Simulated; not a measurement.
Runs of the program on LaGePt. The structure is tetragonal, space group I4_1md (No. 109). The conventional cell has a = 4.279 Å, b = 4.279 Å, c = 15.083 Å, α = 90.00°, β = 90.00°, γ = 90.00°. Around Pt (site symmetry 2mm) lie 3 Ge at 2.49 to 2.50 Å. La (site symmetry 2mm) has 6 Ge at 3.26 to 3.33 Å and 6 Pt at 3.28 to 3.29 Å as nearest neighbours. Ge (site symmetry 2mm) has 3 Pt at 2.49 to 2.50 Å as nearest neighbours. The cell is a database's computed one.

| level | gap on the mesh (eV) | pressure (GPa) | relaxed volume (Å³/atom) | largest force (eV/Å) |
| --- | --- | --- | --- | --- |
| r2SCAN+D3(BJ) | none | 0.0 | (b) | 0.01 |
| r2SCAN | none | 0.0 | (a) | - |
| r2SCAN+D4 | none | 0.0 | 22.88 | 0.01 |
| r2SCAN+rVV10 | none | 0.0 | 22.80 | 0.01 |
| r2SCAN+D3(BJ)-ATM | none | 0.0 | 22.84 | 0.01 |

Alike in all rows: task relaxation of cell and atoms; potentials or basis built-in PAW; no spin polarisation; cell relaxed; k mesh 9 × 9 × 9; cutoff (eV) 500; smearing fermi-dirac 0.05 eV.

Task: Fill in the values left out.

Result: (a) 23.07; (b) 22.73.

Caveats: the magnetic or orbital state may not be the lowest; the plane-wave basis is chosen anew once the cell has moved, so the energies of steps on either side of that aren't comparable; the PAW data sets come from PBE, with cores solved anew for the run's functional, which leaves a small shift of forces and pressure; pairwise dispersion overbinds metals, which lowers pressure and volume (some runs); the dispersion damping was fitted for another functional or another form of the correction (some runs).

A k mesh can miss the band edges, and the runs leave out spin-orbit coupling on Ge, La, Pt.

A gap of «none» marks a metal or a gap under the smearing width.

Cost: 5 timed runs behind this (inputs of 6 atoms) took 3.8 to 6.2 min of wall time each (median 4 min), on 2 threads of Intel Xeon Platinum 8375C (Ice Lake). For example: r2SCAN+D4 cell relaxation, 3.8 min; r2SCAN+D3(BJ) cell relaxation, 4 min; r2SCAN cell relaxation, 4.2 min. Launch command: `dft run input.yaml --threads 2 --pin off --max-ram 5632MiB --backend cpu --events-out ev --progress --plain --runs-dir out`. This isn't a like-for-like benchmark. The hosts were shared, and the program was a development build.
